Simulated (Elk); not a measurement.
# Tm: Fourier components of the all-electron density

```xyz
2
Lattice="3.5643 0.0000 0.0000 -1.7822 3.0868 0.0000 0.0000 0.0000 5.4896" Properties=species:S:1:pos:R:3 pbc="T T T"
Tm    0.0000    2.0579    1.3724
Tm    1.7822    1.0289    4.1172
```

Atoms are numbered in the order listed.

Structure from Materials Project entry mp-143 (possibly hypothetical), not relaxed further.

Semilocal functionals without a Hubbard term describe localised f shells poorly; where the shell is localised, the real material differs.

Runs of this kind can end on a higher state of the open shell or of the magnetic order, so this needn't be the ground state of the method.

Spin–orbit coupling is left out, though it moves levels of the heavy atoms by tenths of an eV or more.

Computed with DFT, PBE, all-electron APW+lo, Dirac cores, scalar-relativistic bands in Elk 11.2.3 with local patches.

The runs use a Γ-centred 9×9×5 k mesh, Fermi–Dirac smearing of 0.0544 eV, R·Kmax = 8 on the mean sphere radius, lmax = 10, spin-polarised from start moments Tm1 up, Tm2 up, ending with a cell moment of 2.21 μB; no run of a second program bears this one out, and levels, gaps and moments can depend on Elk's basis and start.

|F| is in electrons for the cell listed above (2 atoms), for atoms at rest (no thermal factor, no anomalous dispersion); h k l refer to that cell's reciprocal vectors, one member of each set of equal d and |F|.

| h k l | count | d (Å) | sin θ/λ (1/Å) | F modulus (e) |
| --- | --- | --- | --- | --- |
| 0 0 1 | 2 | 5.4896 | 0.091 | 0.00 |
| 0 1 0 | 6 | 3.0868 | 0.162 | 60.56 |
| 0 0 2 | 2 | 2.7448 | 0.182 | 118.39 |
| 1 -1 1 | 12 | 2.6906 | 0.186 | 102.13 |
| 0 1 -2 | 12 | 2.0512 | 0.244 | 55.05 |
| 0 0 3 | 2 | 1.8299 | 0.273 | 0.00 |
| 2 -1 0 | 6 | 1.7822 | 0.281 | 104.98 |
| 1 -2 1 | 12 | 1.6951 | 0.295 | ? |
| 1 0 3 | 12 | 1.5741 | 0.318 | 86.60 |
| 0 2 0 | 6 | 1.5434 | 0.324 | 49.56 |
| 1 -2 -2 | 12 | 1.4947 | 0.335 | 97.81 |
| 2 -2 -1 | 12 | 1.4858 | 0.337 | 84.47 |
| 0 0 4 | 2 | 1.3724 | 0.364 | ? |
| 2 -2 -2 | 12 | 1.3453 | 0.372 | 46.55 |
| 1 1 3 | 12 | 1.2767 | 0.392 | ? |
| 0 1 -4 | 12 | 1.2540 | 0.399 | 44.95 |
| 0 2 -3 | 12 | 1.1798 | 0.424 | 75.42 |
| 2 -3 0 | 12 | 1.1667 | 0.429 | 43.24 |
| 1 -3 1 | 24 | 1.1412 | 0.438 | 73.99 |
| 0 0 5 | 2 | 1.0979 | 0.455 | 0.00 |

**Question.** Fill in the row 0 0 4.

**Answer.** |F| = 93.99 e.

**Question.** Fill in the row 1 -2 1.

**Answer.** |F| = 0.00 e.

**Question.** Fill in the row 1 1 3.

**Answer.** |F| = 0.00 e.

**Question.** What is F(000)?

**Answer.** The number of electrons in the cell, 138.

The Elk run behind this (2 atoms in its input) needed 3.5 min on one thread (processor not recorded).
